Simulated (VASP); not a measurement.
Write the native input for VASP 6.6.1 that does the following.

```
Task                   : single point
Functional             : PBE
Potentials or basis    : VASP PAW PBE potentials, release 64 (Cs_sv, H)
Cutoff                 : 520 eV
k mesh                 : 6 × 6 × 6
Occupations            : gaussian, width 0.1 eV
Spin                   : no spin polarisation
Dipole correction      : no
Further INCAR settings : ALGO = Fast; EDIFF = 1e-06; NBANDS = 12
```

The structure of CsH lies in POSCAR:

```
CsH
1.0
    3.7495697257      0.0000000000      0.0000000000
    0.0000000000      3.7495697257      0.0000000000
    0.0000000000      0.0000000000      3.7495697257
Cs H
1 1
Direct
    0.0000000000      0.0000000000      0.0000000000
    0.5000000000      0.5000000000      0.5000000000
```

The cell comes from a database or a generator and needn't be the stable form of this composition.

The cell isn't the ideal one: Na replaced by Cs, lengths x 1.238, strained and moved within the space group.

These files were run (other wordings do the same):

INCAR

```
SYSTEM = CsH
ALGO     = Fast           ! electronic algorithm
EDIFF    = 1E-6           ! SCF threshold, eV
ENCUT    = 520            ! plane-wave cutoff, eV
GGA      = PE             ! functional
ISIF     = 2              ! what is computed and relaxed
ISMEAR   = 0              ! smearing method
LASPH    = .True.         ! aspherical terms in the spheres
LCHARG   = .False.        ! write CHGCAR
LREAL    = .False.        ! projectors in reciprocal space
LWAVE    = .False.        ! write WAVECAR
NBANDS   = 12             ! bands
NELM     = 100            ! most SCF steps
PREC     = Accurate       ! precision mode
SIGMA    = 0.1            ! smearing width, eV
```

KPOINTS

```
k-points
0
Gamma
  6 6 6
  0 0 0
```

Potentials or basis: VASP PAW PBE potentials, release 64 (Cs_sv, H).

Launch:

```console
$ cat potpaw_PBE.64/Cs_sv/POTCAR potpaw_PBE.64/H/POTCAR > POTCAR
$ mpirun -np 1 vasp_std > vasp.out
```

Results of the run:

```
Pressure               : 1.3 GPa
Band gap on the k mesh : 2.69 eV, direct
```

Caveat: spin-orbit coupling is left out, which moves the levels of the heavy elements.

Run time: 6.4 s on 1 thread of AMD EPYC 9R45 (Zen 5), with other jobs on the host, peak memory 0.12 GiB.
